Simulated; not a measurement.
Wanted: the native input for a run.

| Property | Result |
| --- | --- |
| Task | relaxation of cell and atoms |
| Functional | PBE |
| Dispersion | D3(BJ) |
| Potentials or basis | built-in PAW |
| Cutoff | 420 eV (not typed: the program's choice for these potentials) |
| k mesh | 9 × 9 × 9 |
| Occupations | fermi-dirac, width 0.05 eV |
| Spin | no spin polarisation |

AlAs:

```
As Al
1.0
     0.00000    2.64846    2.64846
     2.64846    0.00000    2.64846
     2.64846    2.64846    0.00000
As Al
1 1
Direct
  0.00000 0.00000 0.00000
  0.50000 0.50000 0.50000
```

Measurements of this composition are mostly on another form, of space group No. 216.

The input as run:

input.yaml

```yaml
crystal:
  lattice:
    - [0.0, 2.648456, 2.648456]
    - [2.648456, 0.0, 2.648456]
    - [2.648456, 2.648456, 0.0]
  atoms:
    - { symbol: As, position: [0.0, 0.0, 0.0] }
    - { symbol: Al, position: [0.5, 0.5, 0.5] }
hamiltonian:
  xc: pbe
  pseudopotentials: { kind: paw }
  dispersion: d3bj
kpoints:
  mp_grid: { grid: [9, 9, 9] }
scf:
  occupations: { method: fermi_dirac, width: 0.05 }
output:
  forces: true
  stress: true
  eigenvalues: true
relax:
  f_tol: 0.01
  max_steps: 40
  cell: { stress_tol: 0.05 }
```

Potentials or basis: built-in PAW.

Command:

```console
$ dft run input.yaml --threads 2 --pin off --max-ram 5632MiB --backend cpu --events-out ev --progress --plain --runs-dir out
```

It gave:

The relaxed volume is 17.87 Å³/atom, the relaxed cell is a = 3.697 Å, b = 3.697 Å, c = 3.697 Å, α = 60.00°, β = 60.00°, γ = 60.00° and the space group after relaxing (to 0.05 Å) is Fm-3m (No. 225). The energy gained by relaxing is 7.5 meV/atom and the ionic steps are 4. The pressure after relaxing is 0.0 GPa. The band gap on the k mesh is none (metal or under the smearing width).

Caveat: the plane-wave basis is chosen anew once the cell has moved, so the energies of steps on either side of that aren't comparable; pairwise dispersion overbinds metals, which lowers pressure and volume.

It took 3 s on 2 threads of Arm Neoverse V1, on a shared host, peak memory 0.31 GiB.
